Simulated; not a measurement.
# In (Im-3m): further runs, part 2 of 2

## (3) Relaxation of cell and atoms, PBEsol, target pressure 10 GPa, at which the enthalpy is minimised

input.yaml reads:

```yaml
crystal:
  lattice:
    - [-1.88252524, 1.88252524, 1.88252524]
    - [1.88252524, -1.88252524, 1.88252524]
    - [1.88252524, 1.88252524, -1.88252524]
  atoms:
    - { symbol: In, position: [0.0, 0.0, 0.0] }
hamiltonian:
  xc: pbesol
  pseudopotentials: { kind: paw }
kpoints:
  mp_grid: { grid: [10, 10, 10] }
scf:
  occupations: { method: fermi_dirac, width: 0.05 }
output:
  forces: true
  stress: true
  eigenvalues: true
relax:
  f_tol: 0.01
  max_steps: 40
  cell: { stress_tol: 0.05, p_target: 10.0 }
```

Potentials or basis: built-in PAW.

The run is started by

```console
$ dft run input.yaml --threads 2 --pin off --max-ram 5632MiB --backend cpu --events-out ev --progress --plain --runs-dir out
```

Log:

```text
Warning: RAYON_NUM_THREADS=2 ignored (pool sized by the plan → 2); use --threads N
Engine: dft, x86_64-unknown-linux-gnu
Pseudopotentials: kind: paw
Pseudopotential: In, paw, valence charge 13, recommended cutoff 420 eV (normal), In.paw
Functional definition: PBEsol
  exchange = pbesol_x
  correlation = pbesol_c
Crystal: 1 atoms, lattice volume = 26.686 Å³
Basis set: ecut = 420 eV, 531 PW (Γ), exchange–correlation on 48×48×48 points (8 copies of the dense FFT grid, shifted against one another)
Bands: 11, of which v1, the nominal top of the filled ones, is band 7 counted from 1 (6 counted from 0)
Symmetry: 48 space group operations
Space group: Im-3m (ITA 229), of the structure as read, at distance tolerance 3.0e-5 Å
k-points: 47 of 1000
Non-local potential: In, projectors of the file, l = 0: 2, l = 1: 2, l = 2: 2, l = 3: 2
PAW form: soft (Blöchl's): semilocal exchange-correlation on the pseudo side does not see the compensation charge
PAW frozen core: In, regenerated for the run's functional, and the local potential with it (the file was generated under x = pbe(κ = 0.804, μ = 0.2195149727645171), c = pbe(β = 0.06672455060314922))
PAW one-centre angular grid: In, 590 points (default); XC on 64 Gauss nodes
Initial density: superposition of atomic densities (neutral atoms: chi_scale 0, normalization atom), corrected by the library's trained network
Initial wavefunctions: pseudopotential atomic-orbital guess
Functional: x = pbesol(κ = 0.804, μ = 0.12345679012345678), c = pbesol(β = 0.046)
SCF iter   1: F=—  HF=-5525.399048 eV  |F-HF|=—  |Δ(HF+E_count)|=         —  Δρ=3.17e-3  dr2=2.41e-3  ethr=1.77e-3  ⟨swp⟩=5.7  Hψ=3094  notcnv=0
preconditioner: auto → Kerker (q_TF=auto, 2.420 Å⁻¹)  [metal: Δε(μ)=0.034 eV  Ē_g=19.616 eV  σ=0.050 eV  W_gap=0.17  n_scr=12 (ndim 8)  ℏωp=25.9 eV  f_vac=0.000  D(μ)=0.77/eV (n_scr^D=0)]
SCF iter   2: F=—  HF=-5525.397368 eV  |F-HF|=—  |Δ(HF+E_count)|=   1.68e-3  Δρ=1.28e-3  dr2=4.80e-4  ethr=1.85e-5  ⟨swp⟩=1.6  Hψ=994  notcnv=0
SCF iter   3: F=—  HF=-5525.397166 eV  |F-HF|=—  |Δ(HF+E_count)|=   2.02e-4  Δρ=3.33e-4  dr2=1.77e-5  ethr=3.69e-6  ⟨swp⟩=2.2  Hψ=769  notcnv=0  defer=2
SCF iter   4: F=—  HF=-5525.397166 eV  |F-HF|=—  |Δ(HF+E_count)|=   4.51e-8  Δρ=2.06e-4  dr2=9.56e-6  ethr=1.36e-7  ⟨swp⟩=2.0  Hψ=781  notcnv=0  defer=2
iter 5 did not close the SCF: its close was put off for the readings that it lacked (scf_convergence_deferred on its scf_iter line)
SCF iter   5: F=-5525.397161 eV  HF=-5525.397161 eV  |F-HF|=6.23e-10  |Δ(HF+E_count)|=   5.11e-6  Δρ=1.82e-5  dr2=6.52e-8  ethr=7.35e-8  ⟨swp⟩=2.0  Hψ=791  notcnv=0  defer=2
SCF iter   6: F=-5525.397161 eV  HF=-5525.397161 eV  |F-HF|=7.51e-10  |Δ(HF+E_count)|=   4.21e-9  Δρ=3.92e-6  dr2=2.68e-9  ethr=5.02e-10  ⟨swp⟩=4.7  Hψ=2350  notcnv=0
SCF 1 converged in 6 iterations: F = -5525.397161 eV  dr2 = 2.68e-9
relax step   1: F+E_penalty+E_count = -5525.39716086 eV  Δ(F+E_penalty+E_count) = +0.000e0 eV  max|allowed force component| = 0.000e0 eV/Å  Δτ_max = 0.0000 Å  P = -1.336 GPa  Ω = 26.686 Å³  (6 SCF iters, dr2 threshold 1.00e-7 eV, accepted)
Crystal: 1 atoms, lattice volume = 22.970 Å³
Basis set: ecut = 420 eV, 429 PW (Γ), exchange–correlation on 48×48×48 points (8 copies of the dense FFT grid, shifted against one another)
Initial density: handed on by an earlier stage of this run
Initial wavefunctions: those handed on with the density
iter 1 solved again at ethr=2.97e-5 eV; its pass at ethr=3.10e-3 eV (dr2=3.86e-3 eV) is discarded
SCF iter   1: F=—  HF=-5525.352028 eV  |F-HF|=—  |Δ(HF+E_count)|=         —  Δρ=3.69e-3  dr2=4.01e-3  ethr=2.97e-5  ⟨swp⟩=1.8  Hψ=4675  notcnv=0
preconditioner: auto → none  [insulator: Δε(μ)=0.227 eV  Ē_g=20.549 eV  σ=0.050 eV  W_gap=0.70  n_scr=12 (ndim 8)  ℏωp=27.9 eV  f_vac=0.000  D(μ)=0.29/eV (n_scr^D=0)  ε∞_Penn≈2.8]
SCF iter   2: F=—  HF=-5525.350485 eV  |F-HF|=—  |Δ(HF+E_count)|=   1.54e-3  Δρ=1.88e-3  dr2=3.67e-4  ethr=2.97e-5  ⟨swp⟩=2.0  Hψ=971  notcnv=0
SCF iter   3: F=—  HF=-5525.350435 eV  |F-HF|=—  |Δ(HF+E_count)|=   4.99e-5  Δρ=6.28e-4  dr2=4.73e-5  ethr=2.83e-6  ⟨swp⟩=1.0  Hψ=517  notcnv=0
[... 36 lines left out ...]
SCF iter   1: F=—  HF=-5525.304345 eV  |F-HF|=—  |Δ(HF+E_count)|=         —  Δρ=2.29e-5  dr2=1.46e-7  ethr=9.95e-10  ⟨swp⟩=3.0  Hψ=4251  notcnv=0
preconditioner: auto → none  [insulator: Δε(μ)=0.284 eV  Ē_g=20.898 eV  σ=0.050 eV  W_gap=0.71  n_scr=0 (ndim 8)  ℏωp=28.5 eV  f_vac=0.000  D(μ)=0.26/eV (n_scr^D=0)  ε∞_Penn≈2.9]
SCF iter   2: F=-5525.304345 eV  HF=-5525.304345 eV  |F-HF|=2.51e-9  |Δ(HF+E_count)|=   5.34e-8  Δρ=1.01e-5  dr2=1.07e-8  ethr=1.15e-10  ⟨swp⟩=3.3  Hψ=2013  notcnv=0
SCF 6 converged in 2 iterations: F = -5525.304345 eV  dr2 = 1.07e-8
relax step   6: F+E_penalty+E_count = -5525.30434463 eV  Δ(F+E_penalty+E_count) = +1.112e-3 eV  max|allowed force component| = 0.000e0 eV/Å  Δτ_max = 0.0000 Å  P = +9.998 GPa  Ω = 22.094 Å³  energy of the carried Pulay correction = +5.260e-6 eV  (2 SCF iters, dr2 threshold 1.50e-8 eV, accepted)
iter 1 solved again at ethr=1.31e-7 eV; its pass at ethr=3.10e-3 eV (dr2=1.71e-5 eV) is discarded
SCF iter   1: F=—  HF=-5525.304339 eV  |F-HF|=—  |Δ(HF+E_count)|=         —  Δρ=9.68e-6  dr2=1.04e-8  ethr=1.31e-7  ⟨swp⟩=3.0  Hψ=4377  notcnv=0
preconditioner: auto → none  [insulator: Δε(μ)=0.284 eV  Ē_g=20.899 eV  σ=0.050 eV  W_gap=0.71  n_scr=0 (ndim 8)  ℏωp=28.5 eV  f_vac=0.000  D(μ)=0.26/eV (n_scr^D=0)  ε∞_Penn≈2.9]
SCF iter   2: F=—  HF=-5525.304341 eV  |F-HF|=—  |Δ(HF+E_count)|=   2.13e-6  Δρ=5.62e-6  dr2=2.84e-9  ethr=8.00e-11  ⟨swp⟩=2.6  Hψ=859  notcnv=0
SCF iter   3: F=—  HF=-5525.304341 eV  |F-HF|=—  |Δ(HF+E_count)|=  3.74e-10  Δρ=2.46e-6  dr2=8.67e-10  ethr=2.18e-11  ⟨swp⟩=2.0  Hψ=752  notcnv=0
SCF iter   4: F=—  HF=-5525.304341 eV  |F-HF|=—  |Δ(HF+E_count)|=  4.63e-10  Δρ=6.02e-7  dr2=4.02e-11  ethr=6.67e-12  ⟨swp⟩=2.3  Hψ=827  notcnv=0
SCF iter   5: F=-5525.304341 eV  HF=-5525.304341 eV  |F-HF|=1.82e-12  |Δ(HF+E_count)|=  2.27e-11  Δρ=4.70e-8  dr2=2.25e-13  ethr=1.00e-12  ⟨swp⟩=5.2  Hψ=1987  notcnv=0
SCF 7 converged in 5 iterations: F = -5525.304341 eV  dr2 = 2.25e-13
relax step   7: F+E_penalty+E_count = -5525.30434135 eV  Δ(F+E_penalty+E_count) = +3.284e-6 eV  max|allowed force component| = 0.000e0 eV/Å  Δτ_max = 0.0000 Å  P = +9.998 GPa  Ω = 22.094 Å³  stress off target by 2.25e-3 GPa  SCF on the basis re-selected at this cell (its energy is not comparable with the rows above)  (5 SCF iters)
basis re-selected at this cell: Δ(F+E_penalty+E_count) = +3.284e-6 eV, ΔP = +0.000 GPa vs the last step (what re-selecting the basis moved, of the pressure what is left beyond the Pulay correction that the steps carried, after the strain that the cell walked since its last selection, with what the two solves' SCF thresholds leave and, on support functions, any second-order correction that the steps lacked; it is no measure of the basis error at this ecutwfc). This SCF's stress stands 2.25e-3 GPa from its target on what of the cell is left free (relax.cell.stress_tol is 5.00e-2 GPa) and its largest allowed force component is 0.00e0 eV/Å (relax.f_tol is 1.00e-2 eV/Å): within both
SCF converged after 5 iterations
Free energy (F): -5525.304341 eV
Harris-Foulkes:  -5525.304341 eV  (|F-HF|=1.82e-12)
Internal energy: -5525.302099 eV  (E = F + TS)
E sigma→0 (E₀):  -5525.303220 eV
Entropy (-TS):   -0.002242 eV (-2.242 meV/atom)
Fermi energy:    12.649790 eV
--- Per-component energies (eV) ---
  E_band       = 5.629532
  E_kinetic    = 244.005020
  E_local      = -970.370769  (includes V_loc(G=0)·N_el)
  E_nonlocal   = 367.481229
  E_hartree    = 382.671446
  E_xc         = -215.339229
  E_vxc        = -102.130423  (∫ρ·V_xc dr)
  E_paw        = -4081.474629  (= ΣΔE_a)
  E_vpaw       = -298.698453  (= ΣTr[D̂ρ^β])
  E_aug_tail   = 0.000025  (compensation charges beyond the density's cutoff)
  E_ewald      = -1252.511095
  E_core_change = 0.235902  (= ΣΔE_core)
  E_smearing   = -0.002242  (= −TS)
  E_closure    = -0.000000  (closes the sum)
  Σ components = -5525.304341   (vs F -5525.304341, Δ=0.00e0)
--- Forces (eV/Å), atoms counted from 1 ---
  atom   1  In    -0.00000000     0.00000000    -0.00000000
  max |Σ_I F_I| component: 5.01e-31 eV/Å
--- Stress (GPa, compression-positive) ---
        9.997745      -0.000000       0.000000
       -0.000000       9.997745      -0.000000
        0.000000       0.000000       9.997745
  P = ⅓ Tr σ = 9.9977 GPa (99.977 kbar)
--- Band table (eV; the first three rows and the last of 47) ---
  k-point 0: bands = ["-2.1915", "-2.1915", "-2.1915", "-1.7643", "-1.7643", "1.8430", "25.7859", "25.7859", "25.7859", "26.1269", "26.1269"]
  k-point 1: bands = ["-2.2094", "-2.1793", "-2.1290", "-1.7828", "-1.7644", "2.1085", "22.9819", "24.4966", "24.7275", "25.6354", "25.6549"]
  k-point 2: bands = ["-2.2559", "-2.1704", "-1.9615", "-1.8176", "-1.7643", "2.9213", "18.9503", "22.5271", "23.0492", "24.8879", "25.0245"]
  k-point 46: bands = ["-2.4023", "-2.4023", "-1.5606", "-1.5606", "-1.5606", "13.8990", "13.8990", "13.8990", "15.0186", "18.3069", "18.3069"]
--- Relaxed structure (5 steps of the walk, 5 accepted, 2 SCFs on fresh bases) ---
  F+E_penalty+E_count = -5525.30434135 eV   max|allowed force component| = 0.000e0 eV/Å   (the final SCF, on the basis selected at the relaxed cell)
  cell:  # Å, volume = 22.0943 Å³
    - [-1.767693020050695, 1.767693020050695, 1.767693020050695]
    - [1.767693020050695, -1.767693020050695, 1.767693020050695]
    - [1.767693020050695, 1.767693020050695, -1.767693020050695]
  atoms:
    - { symbol: In, position: [0.0, 0.0, 0.0] }
```

It took 2.5 s on 2 threads of AMD EPYC 9R14 (Zen 4), shared host; peak memory 0.36 GiB.

What came out:

```
Free energy                                            : -5525.3043 eV
Relaxed volume                                         : 22.09 Å³/atom
Relaxed cell                                           : a = 3.062 Å, b = 3.062 Å, c = 3.062 Å, α = 109.47°, β = 109.47°, γ = 109.47°
Space group after relaxing (to 0.05 Å)                 : Im-3m (No. 229)
Energy change on relaxing (the enthalpy is what falls) : +92.8 meV/atom
Ionic steps                                            : 7
Pressure after relaxing                                : 10.0 GPa
Band gap on the k mesh                                 : none (metal or under the smearing width)
```

Step by step:
```tsv
step	energy change (eV)	largest force (eV/Å)	volume (Å³)
1	0.0000	0.0000	26.69
2	0.0467	0.0000	22.97
3	0.1156	0.0000	21.74
4	0.0908	0.0000	22.11
5	0.0917	0.0000	22.11
6	0.0928	0.0000	22.09
7	0.0928	0.0000	22.09
```

Final structure:
```
In
1.0
    -1.76769    1.76769    1.76769
     1.76769   -1.76769    1.76769
     1.76769    1.76769   -1.76769
In
1
Direct
  0.00000 0.00000 0.00000
```

Caveat: the volume moved by over 15 %; the plane-wave basis is chosen anew once the cell has moved, so the energies of steps on either side of that aren't comparable; the PAW data sets come from PBE, with cores solved anew for the run's functional, which leaves a small shift of forces and pressure.

## (4) Relaxation of cell and atoms, PBEsol, target pressure 20 GPa, at which the enthalpy is minimised

input.yaml: that of step 3 with these lines changed.

```diff
@@ -21,2 +21,2 @@
   max_steps: 40
-  cell: { stress_tol: 0.05, p_target: 10.0 }
+  cell: { stress_tol: 0.05, p_target: 20.0 }
```

The run is started by

```console
$ dft run input.yaml --threads 2 --pin off --max-ram 5632MiB --backend cpu --events-out ev --progress --plain --runs-dir out
```

Run time: 2.9 s. Hardware: 2 threads of AMD EPYC 9R14 (Zen 4), shared host; peak memory 0.36 GiB.

Results (log left out):

| Property | Result |
| --- | --- |
| Free energy | -5525.1333 eV |
| Relaxed volume | 20.22 Å³/atom |
| Relaxed cell | a = 2.973 Å, b = 2.973 Å, c = 2.973 Å, α = 109.47°, β = 109.47°, γ = 109.47° |
| Space group after relaxing (to 0.05 Å) | Im-3m (No. 229) |
| Energy change on relaxing (the enthalpy is what falls) | +263.8 meV/atom |
| Ionic steps | 8 |
| Pressure after relaxing | 20.0 GPa |
| Band gap on the k mesh | none (metal or under the smearing width) |

The path:
```csv
step,energy change (eV),largest force (eV/Å),volume (Å³)
1,0.0000,0.0000,26.69
2,0.0467,0.0000,22.97
3,0.3459,0.0000,19.62
4,0.2463,0.0000,20.35
5,0.2617,0.0000,20.23
6,0.2627,0.0000,20.23
7,0.2638,0.0000,20.22
8,0.2638,0.0000,20.22
```

Final structure:
```
In
1.0
    -1.71620    1.71620    1.71620
     1.71620   -1.71620    1.71620
     1.71620    1.71620   -1.71620
In
1
Cartesian
  0.0000 0.0000 0.0000
```

Levels at points of the mesh, in eV from the Fermi level:
```csv
k point,band 2,band 3,band 4,band 5,band 6,band 7,band 8,band 9,band 10,band 11
"(0.00, 0.00, 0.00)",-15.09,-15.09,-14.57,-14.57,-11.62,13.62,13.62,13.62,14.27,14.27
"(0.00, 0.00, -0.50)",-15.27,-14.59,-14.56,-14.23,-4.45,-3.94,7.17,8.13,11.68,12.42
"(-0.50, -0.50, -0.50)",-15.38,-14.31,-14.31,-14.31,1.17,1.17,1.17,3.12,5.83,5.83
```

Caveat: the volume moved by over 15 %; the plane-wave basis is chosen anew once the cell has moved, so the energies of steps on either side of that aren't comparable; the PAW data sets come from PBE, with cores solved anew for the run's functional, which leaves a small shift of forces and pressure.

## (5) Relaxation of cell and atoms, PBEsol, target pressure 30 GPa, at which the enthalpy is minimised

input.yaml: that of step 4 with these lines changed.

```diff
@@ -18,2 +18,6 @@
   eigenvalues: true
+  write_density: true
+  write_potential: true
+  elf: true
+  volumetric_format: npy
 relax:
@@ -21,2 +25,2 @@
   max_steps: 40
-  cell: { stress_tol: 0.05, p_target: 20.0 }
+  cell: { stress_tol: 0.05, p_target: 30.0 }
```

The run is started by

```console
$ dft run input.yaml --threads 2 --pin off --max-ram 5632MiB --backend cpu --events-out ev --progress --plain --runs-dir out
```

It took 2.3 s on 2 threads of AMD EPYC 9R14 (Zen 4), shared host; peak memory 0.37 GiB.

The run converged. Its results:

| Property | Result |
| --- | --- |
| Free energy | -5524.9377 eV |
| Relaxed volume | 18.95 Å³/atom |
| Relaxed cell | a = 2.909 Å, b = 2.909 Å, c = 2.909 Å, α = 109.47°, β = 109.47°, γ = 109.47° |
| Space group after relaxing (to 0.05 Å) | Im-3m (No. 229) |
| Energy change on relaxing (the enthalpy is what falls) | +459.4 meV/atom |
| Ionic steps | 6 |
| Pressure after relaxing | 30.0 GPa |
| Band gap on the k mesh | none (metal or under the smearing width) |

Step by step:
| step | energy change (eV) | largest force (eV/Å) | volume (Å³) |
| --- | --- | --- | --- |
| 1 | 0.0000 | 0.0000 | 26.69 |
| 2 | 0.0467 | 0.0000 | 22.97 |
| 3 | 0.3538 | 0.0000 | 19.57 |
| 4 | 0.4941 | 0.0000 | 18.76 |
| 5 | 0.4583 | 0.0000 | 18.95 |
| 6 | 0.4594 | 0.0000 | 18.95 |

Final structure:
```cif
data_structure
_symmetry_space_group_name_H-M 'P 1'
_symmetry_Int_Tables_number 1
_cell_length_a 2.9091
_cell_length_b 2.9091
_cell_length_c 2.9091
_cell_angle_alpha 109.471
_cell_angle_beta 109.471
_cell_angle_gamma 109.471
_cell_volume 18.95
loop_
_atom_site_label
_atom_site_type_symbol
_atom_site_fract_x
_atom_site_fract_y
_atom_site_fract_z
_atom_site_occupancy
In1 In 0.00000 0.00000 0.00000 1
```

Levels at points of the mesh, in eV from the Fermi level:
```
              k point  band 4  band 5  band 6  band 7  band 8  band 9
   (0.00, 0.00, 0.00)  -14.69  -14.69  -12.24   13.71   13.71   13.71
  (0.00, 0.00, -0.50)  -14.67  -14.29   -4.83   -3.94    7.49    8.27
(-0.50, -0.50, -0.50)  -14.39  -14.39    1.12    1.12    1.12    3.72
```

Caveat: the volume moved by over 15 %; the plane-wave basis is chosen anew once the cell has moved, so the energies of steps on either side of that aren't comparable; the PAW data sets come from PBE, with cores solved anew for the run's functional, which leaves a small shift of forces and pressure.

## (6) The runs side by side

| cell | target pressure (GPa) | gap on the mesh (eV) | pressure (GPa) |
| --- | --- | --- | --- |
| relaxed to 5 GPa | 5 | none | 5.0 |
| relaxed to 10 GPa | 10 | none | 10.0 |
| relaxed to 20 GPa | 20 | none | 20.0 |
| relaxed to 30 GPa | 30 | none | 30.0 |

Alike in all rows: task relaxation of cell and atoms; level PBEsol; potentials or basis built-in PAW; no spin polarisation; k mesh 10 × 10 × 10; cutoff (eV) 420; smearing fermi-dirac 0.05 eV.

Caveats: the plane-wave basis is chosen anew once the cell has moved, so the energies of steps on either side of that aren't comparable; the PAW data sets come from PBE, with cores solved anew for the run's functional, which leaves a small shift of forces and pressure; the volume moved by over 15 % (some runs).

Absolute energies hang on the potentials; compare differences alone.
